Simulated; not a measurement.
Wanted: the native input for a run.

```
Task                : band structure
Functional          : PBEsol
Potentials or basis : all-electron LAPW, scalar-relativistic
Cutoff              : 178 eV (chosen from the basis error)
Basis error allowed : 0.002 eV/atom
k mesh              : 7 × 7 × 7
Occupations         : fermi-dirac, width 0.05 eV
Spin                : no spin polarisation
```

The system is Mg2Ge.

```
Ge Mg
1.0
     0.00000    3.18900    3.18900
     3.18900    0.00000    3.18900
     3.18900    3.18900    0.00000
Ge Mg
1 2
Direct
  0.00000 0.00000 0.00000
  0.75000 0.75000 0.75000
  0.25000 0.25000 0.25000
```

The input as run:

input.yaml

```yaml
crystal:
  lattice:
    - [0.0, 3.189, 3.189]
    - [3.189, 0.0, 3.189]
    - [3.189, 3.189, 0.0]
  atoms:
    - { symbol: Ge, position: [0.0, 0.0, 0.0] }
    - { symbol: Mg, position: [0.75, 0.75, 0.75] }
    - { symbol: Mg, position: [0.25, 0.25, 0.25] }
kpoints:
  mp_grid: { grid: [7, 7, 7] }
  band_path:
    path:
      - [0.0, 0.0, 0.0]
      - [0.5, 0.0, 0.5]
      - [0.5, 0.25, 0.75]
      - [0.375, 0.375, 0.75]
      - [0.0, 0.0, 0.0]
      - [0.5, 0.5, 0.5]
      - [0.625, 0.25, 0.625]
      - [0.5, 0.25, 0.75]
    npoints: 10
scf:
  occupations: { method: fermi_dirac, width: 0.05 }
hamiltonian:
  xc: pbesol
  pseudopotentials: { kind: all_electron, lapw: { basis_error: 0.002 } }
output:
  forces: true
  stress: true
  eigenvalues: true
```

Potentials or basis: all-electron LAPW, scalar-relativistic.

Command:

```bash
$ dft run input.yaml --threads 2 --pin off --max-ram 8192MiB --backend cpu --events-out ev --progress --plain --runs-dir out
```

Results of the run:

- Pressure: -0.4 GPa
- Band gap on the k mesh: 0.22 eV, indirect (least direct gap 1.00 eV)
- Band gap along the path: 0.08 eV, indirect (least direct gap 1.00 eV)

Caveat: the mesh misses the band edges, which the band path finds closer together.

Run time: 6.8 s on 2 threads of AMD EPYC 7R43 64-Core Processor (Zen 3) (shared host), peak memory 0.3 GiB.
